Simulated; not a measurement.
CuO (Tenorite) under changes of volume

One of the cells (10.135 Å³/atom); the others are scaled copies at fixed shape and fractional positions:

```
CELL_PARAMETERS angstrom
2.34185 -1.71130 0.00000
2.34185 1.71130 0.00000
-0.85003 0.00000 5.05787
ATOMIC_POSITIONS crystal
Cu 0.50000 0.00000 0.50000
Cu 0.00000 0.50000 0.00000
O 0.41840 0.58160 0.75000
O 0.58160 0.41840 0.25000
```

| Item | Value |
| --- | --- |
| Program | unnamed code |
| Functional | RPBE |
| Dispersion | D4 |
| Potentials or basis | built-in PAW |
| Cutoff | 420 eV (not typed: the program's choice for these potentials) |
| k mesh | 10 × 10 × 5 |
| Occupations | fermi-dirac, width 0.05 eV |
| Spin | no spin polarisation |

```tsv
volume (Å³/atom)	energy over the lowest point (meV/atom)	pressure (GPa)	largest force (eV/Å)
9.527	?	?	?
9.730	14.37	9.8	0.050
9.932	4.75	5.6	0.119
10.135	0.14	1.8	0.182
10.338	0.00	-1.5	0.240
10.540	3.86	-4.5	0.293
10.743	11.29	-7.2	0.341
```

**Question.** What does the run at 9.527 Å³/atom give?

**Answer.** Energy over the lowest point 29.62 meV/atom; pressure 14.5 GPa; largest force 0.025 eV/Å.

Worked out: A Birch-Murnaghan fit of order 3 (a polynomial in V^(-2/3)) to the other rows has its minimum at 10.24 Å³/atom with B0 = V·E''(V) = 168 GPa and B' = 4.8 at fixed shape and positions, which overstates the stiffness. It gives 29.69 meV/atom at 9.527 Å³/atom, against the run's 29.62, and -dE/dV = 14.5 GPa, against 14.5.

Energies are extrapolated to zero smearing.

Caveats: the run has no spin polarisation; pairwise dispersion overbinds metals, which lowers pressure and volume; the PAW data sets come from PBE, with cores solved anew for the run's functional, which leaves a small shift of forces and pressure.

Cost: 7 timed runs behind this (RPBE+D4 single point; inputs of 4 atoms) needed 4.1 to 7 s of wall time each (median 4.9 s), on 2 threads of Arm Neoverse V1. Launch command: `dft run input.yaml --threads 2 --pin off --max-ram 5120MiB --backend cpu --events-out ev --progress --plain --runs-dir out`. The hosts were shared, so the times are rough. The program was a development build.
